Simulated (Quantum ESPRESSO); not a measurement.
Runs of Quantum ESPRESSO 7.5 on CuPt. The structure is trigonal, space group R-3m (No. 166). Conventional cell: a = 2.725 Å, b = 2.725 Å, c = 12.733 Å, α = 90.00°, β = 90.00°, γ = 120.00°. Pt (site symmetry -3m) is surrounded by 6 Cu at 2.64 Å and 6 Pt at 2.72 Å. Around Cu (site symmetry -3m) lie 6 Pt at 2.64 Å and 6 Cu at 2.72 Å. The cell comes from a database or a generator and needn't be the stable form of this composition.

| level | ASE optimiser | dispersion computed by | rVV10 parameter b | gap on the mesh (eV) | pressure (GPa) | relaxed volume (Å³/atom) |
| --- | --- | --- | --- | --- | --- | --- |
| PBEsol+D4 | LBFGS | dftd4 4.3.1 through ASE | - | none | 0.1 | (a) |
| PBEsol+D3 | FIRE | - | - | none | 0.1 | 13.00 |
| PBEsol | LBFGS | - | - | none | 0.0 | 13.40 |
| PBEsol+rVV10 | LBFGS | - | 6.3 | none | 0.1 | (b) |
| PBEsol+D3(BJ) | BFGS | - | - | none | -0.1 | 13.10 |

Alike in all rows: task relaxation of cell and atoms; potentials or basis GBRV 1.5 PBEsol; no spin polarisation; cell relaxed; k mesh 8 × 8 × 8; cutoff (eV) 762; smearing fermi-dirac 0.05 eV.

Question: Estimate the missing entries.

Answer: (a) 13.16; (b) 13.06.

Caveats: pairwise dispersion overbinds metals, which lowers pressure and volume (some runs); rVV10's parameter b was fitted to another functional (some runs).

A k mesh can miss the band edges, and the runs leave out spin-orbit coupling on Pt.

A gap of «none» marks a metal or a gap under the smearing width.

Cost: 5 timed runs behind this (inputs of 2 atoms) took 6.3 to 15 min of wall time each (median 13 min), on 2 MPI ranks of Intel Xeon at 2.5 GHz (Skylake/Cascade Lake). Of these: PBEsol cell relaxation, 6.3 min; PBEsol+D4 cell relaxation, 6.6 min; PBEsol+D3(BJ) cell relaxation, 13 min; PBEsol+D3 cell relaxation, 15 min. This isn't a like-for-like benchmark. The hosts were shared, so the times are rough.
